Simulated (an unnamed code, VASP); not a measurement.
# One calculation of LiBr, two programs

```xyz
2
Lattice="3.3341 0.0000 0.0000 0.0000 3.3341 0.0000 0.0000 0.0000 3.3341" Properties=species:S:1:pos:R:3 pbc="T T T"
Li    0.0000    0.0000    0.0000
Br    1.6670    1.6670    1.6670
```

Alike in both runs: task single point; functional PBE; k mesh 6 × 6 × 6; occupations gaussian, width 0.1 eV; no spin polarisation.

|  | VASP | unnamed code |
| --- | --- | --- |
| version | VASP 6.6.1 | unnamed code |
| potentials or method | VASP PAW PBE potentials, release 64 (Li_sv, Br) | scalar-relativistic, plane waves, PAW |
| plane-wave cutoff (eV) | 520 | 420 |
| valence electrons in the cell | 10 | 10 |

```csv
,VASP,unnamed code,unnamed code less VASP
gap on the k mesh at the Fermi level (eV),3.52,3.51,-0.013
least direct gap on the mesh (eV),3.55,3.53,-0.014
```

With one functional, cell and mesh, what is left measures potentials, basis and numerics.

 A k mesh can miss the band edges.
